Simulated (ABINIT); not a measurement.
Runs of ABINIT 10.8.3 (patched build) on PrHg. The structure is cubic, space group Pm-3m (No. 221). Conventional cell: a = 3.799 Å, b = 3.799 Å, c = 3.799 Å, α = 90.00°, β = 90.00°, γ = 90.00°. Hg (site symmetry m-3m) has 8 Pr at 3.29 Å as nearest neighbours. Pr (site symmetry m-3m) is surrounded by 8 Hg at 3.29 Å. 

```csv
task,level,potentials or basis,U,cell,k mesh,cutoff (eV),smearing,double counting (usepawu),cell freedom (optcell),optimiser (ionmov),cutoff smearing ecutsm (Ha),force stop (Ha/bohr),other keys,gap on the mesh (eV),pressure (GPa),moment (μB),relaxed volume (Å³/atom)
relaxation of cell and atoms,PBEsol+U,"unnamed-code PAW PBE default generated set, frozen core","Pr f U = 7 eV, J = 0.7 eV",relaxed,5 × 5 × 5,419,fermi-dirac 0.05 eV,2,2,2,0.5,2e-05,-,none,0.0,(b),28.00
relaxation of cell and atoms,LDA+U,JTH PAW LDA v2.0,"Pr f U = 8 eV, J = 0.7 eV",relaxed,5 × 5 × 5,544,fermi-dirac 0.05 eV,4,2,2,0.5,2e-05,-,none,0.0,1.94,25.67
single point,PBEsol+U,"unnamed-code PAW PBE default generated set, frozen core","Pr f U = 7 eV, J = 0.7 eV",cell relaxed,5 × 5 × 5,419,fermi-dirac 0.05 eV,2,-,-,-,-,-,none,4.0,2.92,-
single point,LDA+U,JTH PAW LDA v2.0,"Pr f U = 8 eV, J = 0.7 eV",cell relaxed,5 × 5 × 5,544,fermi-dirac 0.05 eV,4,-,-,-,-,-,none,6.1,2.56,-
phonons,LDA+U,JTH PAW LDA v2.0,"Pr f U = 8 eV, J = 0.7 eV",cell relaxed at zero pressure by an earlier run,8 × 8 × 8,544,cold (ABINIT) 0.2 eV,4,-,-,0.5,-,"several, not listed",none,(c),(a),-
```

Alike in all rows: spin collinear, ferromagnetic start.

Problem. Fill in the values left out.

Solution. (a) 2.57; (b) 2.89; (c) 4.4.

Caveats: the magnetic or orbital state may not be the lowest; Libxc's GGAs can fail where the two spin gradients oppose each other (some runs); the PAW data sets were made with another functional, which shifts forces and pressure a little (some runs); the cell is more than 3 GPa from zero pressure, which shifts response properties (some runs).

A k mesh can miss the band edges, and the runs leave out spin-orbit coupling on Hg, Pr.

A gap of «none» marks a metal or a gap under the smearing width.

The runs don't all hold the same shells in valence.

Wall-clock times: LDA+U single point (2 atoms), 44 s; LDA+U cell relaxation (2 atoms), 2.5 min; PBEsol+U single point (2 atoms), 5.4 min; PBEsol+U cell relaxation (2 atoms), 8.7 min; LDA+U phonon run, 17 min. They ran on one thread of Arm Neoverse V1 or Intel Xeon 6975P-C (Granite Rapids). This isn't a like-for-like benchmark. The hosts were shared with other jobs.
